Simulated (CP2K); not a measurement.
# AlPt3 (Pm-3m) in CP2K: equation of state

Aim: energy against volume of AlPt3 in PBE, for its equilibrium volume and stiffness.

Program: CP2K 2026.2. These are calculated values, not measurements. Logs are shortened: lines on timing, memory, paths and dates and some standing lists are left out, and cuts for length are marked.

**1. The structure**

It takes space group Pm-3m (No. 221, cubic). The conventional cell has a = 3.890 Å, b = 3.890 Å, c = 3.890 Å, α = 90.00°, β = 90.00°, γ = 90.00°. Around Pt (site symmetry 4/mmm) lie 8 Pt at 2.75 Å and 4 Al at 2.75 Å. Around Al (site symmetry m-3m) lie 12 Pt at 2.75 Å.

The cell comes from a database or a generator and needn't be the stable form of this composition.

**2. Single point, PBE, 14.72 Å³/atom**

File alpt3_eos.inp:

```
&GLOBAL
  PROJECT alpt3_eos
  RUN_TYPE ENERGY_FORCE
  PRINT_LEVEL LOW
&END GLOBAL
&FORCE_EVAL
  METHOD QS
  STRESS_TENSOR ANALYTICAL
  &DFT
    BASIS_SET_FILE_NAME BASIS_MOLOPT_UZH
    POTENTIAL_FILE_NAME POTENTIAL_UZH
    &MGRID
      CUTOFF 450
      REL_CUTOFF 60
      NGRIDS 4
    &END MGRID
    &QS
      METHOD GPW
      EPS_DEFAULT 1.0E-10
    &END QS
    &KPOINTS
      SCHEME MONKHORST-PACK 7 7 7
      GAMMA_CENTERED T
      SYMMETRY T
      SYMMETRY_BACKEND SPGLIB
    &END KPOINTS
    &SCF
      SCF_GUESS ATOMIC
      EPS_SCF 1.0E-6
      MAX_SCF 100
      ADDED_MOS 23
      CHOLESKY OFF
      EPS_EIGVAL 1.0E-7
      &DIAGONALIZATION ON
        ALGORITHM STANDARD
      &END DIAGONALIZATION
      &MIXING ON
        METHOD BROYDEN_MIXING
        ALPHA 0.4
        BETA 1.5
        NBUFFER 8
      &END MIXING
      &SMEAR ON
        METHOD FERMI_DIRAC
        ELECTRONIC_TEMPERATURE 580.23
      &END SMEAR
    &END SCF
    &XC
      &XC_FUNCTIONAL PBE
      &END XC_FUNCTIONAL
    &END XC
    &PRINT
      &KPOINTS ON
      &END KPOINTS
      &MULLIKEN ON
      &END MULLIKEN
      &MO ON
        ENERGIES T
        OCCUPATION_NUMBERS T
        &EACH
          QS_SCF 0
        &END EACH
        ADD_LAST NUMERIC
      &END MO
    &END PRINT
  &END DFT
  &SUBSYS
    &CELL
      A 3.8899317400 0.0000000000 0.0000000000
      B 0.0000000000 3.8899317400 0.0000000000
      C 0.0000000000 0.0000000000 3.8899317400
      PERIODIC XYZ
    &END CELL
    &COORD
      Pt  1.9449658700 0.0000000000 1.9449658700
      Pt  1.9449658700 1.9449658700 0.0000000000
      Pt  0.0000000000 1.9449658700 1.9449658700
      Al  0.0000000000 0.0000000000 0.0000000000
    &END COORD
    &KIND Pt
      BASIS_SET TZVP-MOLOPT-PBE-GTH-q18
      POTENTIAL GTH-PBE-q18
    &END KIND
    &KIND Al
      BASIS_SET TZVP-MOLOPT-PBE-GTH-q3
      POTENTIAL GTH-PBE-q3
    &END KIND
    &PRINT
      &ATOMIC_COORDINATES ON
      &END ATOMIC_COORDINATES
      &CELL ON
      &END CELL
      &SYMMETRY ON
      &END SYMMETRY
    &END PRINT
  &END SUBSYS
  &PRINT
    &FORCES ON
    &END FORCES
    &STRESS_TENSOR ON
    &END STRESS_TENSOR
  &END PRINT
&END FORCE_EVAL
```

Potentials or basis: POTENTIAL_UZH Pt GTH-PBE-q18, Al GTH-PBE-q3; TZVP-MOLOPT-PBE-GTH basis.

Started as:

```
> OMP_NUM_THREADS=1 mpirun -n 2 cp2k.psmp -i alpt3_eos.inp -o alpt3_eos.out
```

alpt3_eos.out:

```text

 CP2K| version string:                                       CP2K version 2026.2
 CP2K| Input file name                                             alpt3_eos.inp

 GLOBAL| Force Environment number                                              1
 GLOBAL| Basis set file name                                    BASIS_MOLOPT_UZH
 GLOBAL| Potential file name                                       POTENTIAL_UZH
 GLOBAL| MM Potential file name                                     MM_POTENTIAL
 GLOBAL| Coordinate file name                                      __STD_INPUT__
 GLOBAL| Method name                                                        CP2K
 GLOBAL| Project name                                                  alpt3_eos
 GLOBAL| Run type                                                   ENERGY_FORCE
 GLOBAL| FFT library                                                       FFTW3
 GLOBAL| Diagonalization library                                       ScaLAPACK
 GLOBAL| Cholesky decomposition library                                ScaLAPACK
 GLOBAL| DGEMM library                                                      BLAS
 GLOBAL| Direct generalized diagonalization requested                          F
 GLOBAL| Matrix multiplication library                                 ScaLAPACK
 GLOBAL| Global print level                                                  LOW
 GLOBAL| Total number of message passing processes                             2
 GLOBAL| Number of threads for this process                                    1
 GLOBAL| CPU model name                          AMD EPYC 9R45 96-Core Processor

 CELL| Volume [angstrom^3]:                                            58.860770
 CELL| Vector a [angstrom]:       3.890     0.000     0.000   |a| =     3.889932
 CELL| Vector b [angstrom]:       0.000     3.890     0.000   |b| =     3.889932
 CELL| Vector c [angstrom]:       0.000     0.000     3.890   |c| =     3.889932
 CELL| Angle (b,c), alpha [degree]:                                    90.000000
 CELL| Angle (a,c), beta  [degree]:                                    90.000000
 CELL| Angle (a,b), gamma [degree]:                                    90.000000
 CELL| Numerically orthorhombic:                                             YES
 CELL| Periodicity                                                           XYZ

 CELL_REF| Volume [angstrom^3]:                                        58.860770
 CELL_REF| Vector a [angstrom     3.890     0.000     0.000   |a| =     3.889932
 CELL_REF| Vector b [angstrom     0.000     3.890     0.000   |b| =     3.889932
 CELL_REF| Vector c [angstrom     0.000     0.000     3.890   |c| =     3.889932
 CELL_REF| Angle (b,c), alpha [degree]:                                90.000000
 CELL_REF| Angle (a,c), beta  [degree]:                                90.000000
 CELL_REF| Angle (a,b), gamma [degree]:                                90.000000
 CELL_REF| Numerically orthorhombic:                                         YES
 CELL_REF| Periodicity                                                       XYZ

[... 9 lines left out ...]

  Total number of            - Atomic kinds:                                   2
                             - Atoms:                                          4
                             - Shell sets:                                     4
                             - Shells:                                        40
                             - Primitive Cartesian functions:                 22
                             - Cartesian basis functions:                    141
                             - Spherical basis functions:                    122

  Maximum angular momentum of- Orbital basis functions:                        3
                             - Local part of the GTH pseudopotential:          2
                             - Non-local part of the GTH pseudopotential:      5

 MODULE QUICKSTEP: ATOMIC COORDINATES IN ANGSTROM

   Atom Kind Element         X             Y             Z       Z(eff)     Mass
      1    1 Pt   78      1.944966      0.000000      1.944966  18.0000 195.0840
      2    1 Pt   78      1.944966      1.944966      0.000000  18.0000 195.0840
      3    1 Pt   78      0.000000      1.944966      1.944966  18.0000 195.0840
      4    2 Al   13      0.000000      0.000000      0.000000   3.0000  26.9815

 Crystal Symmetry Information
       International Symbol:                                               Pm-3m
       Point Group Symbol:                                                  m-3m
       Schoenflies Symbol:                                                  Oh^1
[... 23 lines left out ...]
                        --------------------------------------------------------
                        No outer SCF

 *******************************************************************************
                                    Kpoints
 *******************************************************************************
 BRILLOUIN| K-point scheme                                        Monkhorst-Pack
 BRILLOUIN| K-Point grid                                             7    7    7
 BRILLOUIN| Gamma-centered k-point mesh                                     ON
 BRILLOUIN| K-point symmetry accuracy                               0.100000E-05
 BRILLOUIN| K-Point point group symmetrization                                ON
 BRILLOUIN| Symmetry backend                                             SPGLIB
 BRILLOUIN| Symmetry reduction method                                    SPGLIB
 BRILLOUIN| Wavefunction type                                            COMPLEX
 BRILLOUIN| List of Kpoints [2 Pi/Bohr]                                       20
 BRILLOUIN| Number           Weight            X              Y              Z
 BRILLOUIN|     1           0.02332       -0.42857       -0.42857       -0.42857
 BRILLOUIN|     2           0.06997       -0.42857       -0.42857       -0.28571
 BRILLOUIN|     3           0.06997       -0.42857       -0.42857       -0.14286
 BRILLOUIN|     4           0.03499       -0.42857       -0.42857        0.00000
 BRILLOUIN|     5           0.06997       -0.42857       -0.28571       -0.28571
 BRILLOUIN|     6           0.13994       -0.42857       -0.28571       -0.14286
[... 12 lines left out ...]
 BRILLOUIN|    19           0.01749       -0.14286        0.00000        0.00000
 BRILLOUIN|    20           0.00292        0.00000        0.00000        0.00000
 *******************************************************************************

 Extrapolation method: initial_guess

 Number of electrons:                                                         57
 Number of occupied orbitals:                                                 29
 Number of molecular orbitals:                                                52

 Number of orbital functions:                                                122
 Number of independent orbital functions:                                    122

 SCF WAVEFUNCTION OPTIMIZATION

  Step     Update method      Time    Convergence         Total energy    Change
  ------------------------------------------------------------------------------
     1 NoMix/Diag. 0.40E+00    2.0     1.09539514      -364.0156101066 -3.64E+02
     2 Broy./Diag. 0.40E+00    1.6     0.11201972      -366.6695329020 -2.65E+00
     3 Broy./Diag. 0.40E+00    1.6     0.10856337      -364.3130093891  2.36E+00
     4 Broy./Diag. 0.40E+00    1.6     0.03483940      -362.7465847231  1.57E+00
     5 Broy./Diag. 0.40E+00    1.7     0.01419818      -362.9940152331 -2.47E-01
     6 Broy./Diag. 0.40E+00    1.6     0.01607713      -362.7318324777  2.62E-01
     7 Broy./Diag. 0.40E+00    1.7     0.00318155      -362.8086247187 -7.68E-02
     8 Broy./Diag. 0.40E+00    1.6     0.00136032      -362.7932078594  1.54E-02
     9 Broy./Diag. 0.40E+00    1.6     0.00006624      -362.7977779374 -4.57E-03
    10 Broy./Diag. 0.40E+00    1.6     0.00007769      -362.7965136977  1.26E-03
    11 Broy./Diag. 0.40E+00    1.6     0.00001210      -362.7967933210 -2.80E-04
    12 Broy./Diag. 0.40E+00    1.6     0.00001013      -362.7967365602  5.68E-05
    13 Broy./Diag. 0.40E+00    1.6     0.00000063      -362.7967327399  3.82E-06

  *** SCF run converged in    13 steps ***

  Electronic density on regular grids:        -57.0000000044       -0.0000000044
  Core density on regular grids:               56.9999999959       -0.0000000041
  Total charge density on r-space grids:       -0.0000000085
  Total charge density g-space grids:          -0.0000000085

  Overlap energy of the core charge distribution:               0.00000000015256
  Self energy of the core charge distribution:               -553.77276266362026
  Core Hamiltonian energy:                                    123.09872269862616
  Hartree energy:                                             103.97219134784395
  Exchange-correlation energy:                                -36.09404519833712
  Electronic entropic energy:                                  -0.00083892400560
  Fermi energy:                                                 0.52782272558141

  Total energy:                                              -362.79673273988493
  Total energy (extrapolated to T->0):                       -362.79631327788212

 MO| EIGENVALUES AND OCCUPATION NUMBERS FOR K POINT 1
 MO|
 MO|  Index      Eigenvalue [a.u.]        Eigenvalue [eV]             Occupation
 MO|      1              -3.085160             -83.951468               2.000000
 MO|      2              -3.085096             -83.949722               2.000000
 MO|      3              -3.085096             -83.949721               2.000000
 MO|      4              -1.431374             -38.949677               2.000000
 MO|      5              -1.424857             -38.772324               2.000000
 MO|      6              -1.424804             -38.770876               2.000000
[... 566 lines left out ...]
 MO|     51               1.495503              40.694712               0.000000
 MO|     52               1.537232              41.830210               0.000000
 MO| Sum:                                                              56.000007
 MO| E(Fermi):            0.527823 a.u.         14.362787 eV

 !-----------------------------------------------------------------------------!
                     Mulliken Population Analysis

 #  Atom  Element  Kind  Atomic population                           Net charge
       1     Pt       1         18.093073                             -0.093073
       2     Pt       1         18.093076                             -0.093076
       3     Pt       1         18.093074                             -0.093074
       4     Al       2          2.720778                              0.279222
 # Total charge                             57.000000                  0.000000

 !-----------------------------------------------------------------------------!

 ENERGY| Total FORCE_EVAL ( QS ) energy [hartree]           -362.796733736961755

 FORCES| Atomic forces [hartree/bohr]
 FORCES|   Atom     x               y               z               |f|
 FORCES|      1 -2.59486771E-08 -2.59360364E-08 -2.59497971E-08   4.49377769E-08
 FORCES|      2 -2.59504727E-08 -2.59493223E-08 -2.59345975E-08   4.49377092E-08
 FORCES|      3 -2.59356014E-08 -2.59494851E-08 -2.59495894E-08   4.49378725E-08
 FORCES|      4  4.94442987E-12  5.03363252E-12  4.72687136E-12   8.49282968E-12
 FORCES| Sum    -7.78298068E-08 -7.78298102E-08 -7.78292571E-08
 FORCES| Total atomic force                                       1.34804864E-07

 STRESS| Analytical stress tensor [bar]
 STRESS|                        x                   y                   z
 STRESS|      x        4.96966338968E+04  -2.21564665596E-02  -2.21613886532E-02
 STRESS|      y       -2.21564665596E-02   4.96966382700E+04  -2.21646991215E-02
 STRESS|      z       -2.21613886532E-02  -2.21646991215E-02   4.96965487396E+04
 STRESS| 1/3 Trace                                             4.96966069688E+04
 STRESS| Determinant                                           1.22738331439E+14

 STRESS| Eigenvectors and eigenvalues of the analytical stress tensor [bar]
 STRESS|                        1                   2                   3
 STRESS| Eigenvalues   4.96965361089E+04   4.96966264228E+04   4.96966583747E+04
 STRESS|      x           0.269009489627      0.699407808536     -0.662165094104
 STRESS|      y           0.259571203430      0.609422157290      0.749151135989
 STRESS|      z           0.927500234415     -0.373407755091     -0.017605783050
```

Wall time 28 s (2 MPI ranks of AMD EPYC 9R45 (Zen 5), shared host).

Results:

| Quantity | Value |
| --- | --- |
| Free energy | -9872.2012 eV |
| Pressure | 5.0 GPa |
| Band gap on the k mesh | none (metal or under the smearing width) |
| Mulliken charges | Pt -0.09; Al +0.28 e |

Caveat: Mulliken charges move with the basis; the basis of atomic orbitals isn't converged, which shifts pressures, moduli and gaps.

**3. Single point, PBE, 14.42 Å³/atom (volume scaled by 0.98)**

Changes to alpt3_eos.inp since step 2:

```diff
@@ -11,2 +11,3 @@
     POTENTIAL_FILE_NAME POTENTIAL_UZH
+    WFN_RESTART_FILE_NAME previous-RESTART.kp
     &MGRID
@@ -27,3 +28,3 @@
     &SCF
-      SCF_GUESS ATOMIC
+      SCF_GUESS RESTART
       EPS_SCF 1.0E-6
@@ -68,5 +69,5 @@
     &CELL
-      A 3.8899317400 0.0000000000 0.0000000000
-      B 0.0000000000 3.8899317400 0.0000000000
-      C 0.0000000000 0.0000000000 3.8899317400
+      A 3.8638240289 0.0000000000 0.0000000000
+      B 0.0000000000 3.8638240289 0.0000000000
+      C 0.0000000000 0.0000000000 3.8638240289
       PERIODIC XYZ
@@ -74,5 +75,5 @@
     &COORD
-      Pt  1.9449658700 0.0000000000 1.9449658700
-      Pt  1.9449658700 1.9449658700 0.0000000000
-      Pt  0.0000000000 1.9449658700 1.9449658700
+      Pt  1.9319120144 0.0000000000 1.9319120144
+      Pt  1.9319120144 1.9319120144 0.0000000000
+      Pt  0.0000000000 1.9319120144 1.9319120144
       Al  0.0000000000 0.0000000000 0.0000000000
```

Potentials or basis: POTENTIAL_UZH Pt GTH-PBE-q18, Al GTH-PBE-q3; TZVP-MOLOPT-PBE-GTH basis.

Started as:

```
> OMP_NUM_THREADS=1 mpirun -n 2 cp2k.psmp -i alpt3_eos.inp -o alpt3_eos.out
```

It took 35 s on 2 MPI ranks of AMD EPYC 9R45 (Zen 5), shared host.

It converged, with:

```
Free energy            : -9872.1454 eV
Pressure               : 10.3 GPa
Band gap on the k mesh : none (metal or under the smearing width)
Mulliken charges       : Pt -0.10; Al +0.29 e
```

Caveat: Mulliken charges move with the basis; the basis of atomic orbitals isn't converged, which shifts pressures, moduli and gaps.

(Continued in part 2 of 2.)
